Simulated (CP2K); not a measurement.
Crystal: SiO2.

```xyz
12
Lattice="6.9333 0.0000 0.0000 -5.1616 4.6291 0.0000 -2.3663 -1.7479 6.2782" Properties=species:S:1:pos:R:3 pbc="T T T"
Si   -3.7402    4.0850    0.2610
Si    3.1455   -1.2039    6.0172
Si   -3.8756    1.4833    4.6787
Si    3.2810    1.3978    1.5995
O     1.6046    4.1925    0.0000
O     3.0022    1.0040    3.1391
O    -5.3749    1.8365    5.1825
O     4.6330    0.6598    1.0957
O    -3.4787    3.0044    1.4445
O    -2.9323    2.7952    4.8337
O    -3.2755    0.2730    5.5797
O     2.0261    0.8975    0.6985
```

Base run:

| Property | Result |
| --- | --- |
| Program | CP2K 2026.2 |
| Functional | vdW-DF-cx |
| Potentials or basis | POTENTIAL_UZH Si GTH-PBE-q4, O GTH-PBE-q6; DZVP-MOLOPT-PBE-GTH basis |
| Density cutoff | 11565 eV |
| k mesh | 5 × 5 × 5 |
| Occupations | fermi-dirac, width 0.05 eV |
| Spin | no spin polarisation |

Its results: band gap on the k mesh 6.46 eV, indirect (least direct gap 6.70 eV); pressure 2.2 GPa.

Task: After a change of settings the same cell gave: band gap on the k mesh 6.35 eV, indirect (least direct gap 6.63 eV); pressure 2.2 GPa. Which change was it?
A. functional from vdW-DF-cx to BEEF-vdW
B. functional from vdW-DF-cx to LDA
C. functional from vdW-DF-cx to TASK
D. functional from vdW-DF-cx to OLYP

Result: B.

Caveats: the potentials were made for another functional, which shifts forces and pressure; an odd mesh through Γ misses points on the zone boundary, where band edges often lie; the basis of atomic orbitals isn't converged, which shifts pressures, moduli and gaps.

Runs at the PBE level aren't shown here.

Timing: 6 timed runs behind this (inputs of 12 atoms) took 63 s to 2.4 min of wall time each (median 95 s), on 2 MPI ranks of Arm Neoverse V1. Among them: LDA single point, 63 s; vdW-DF-cx single point, 90 s; BEEF-vdW single point, 99 s; OLYP single point, 2 min; TASK single point, 2.4 min. Launch command: `OMP_NUM_THREADS=1 mpirun -n 2 cp2k.psmp -i sio2_scf.inp -o sio2_scf.out`. Each time covers all that its run computed. The hosts were shared with other jobs, which can slow a run.
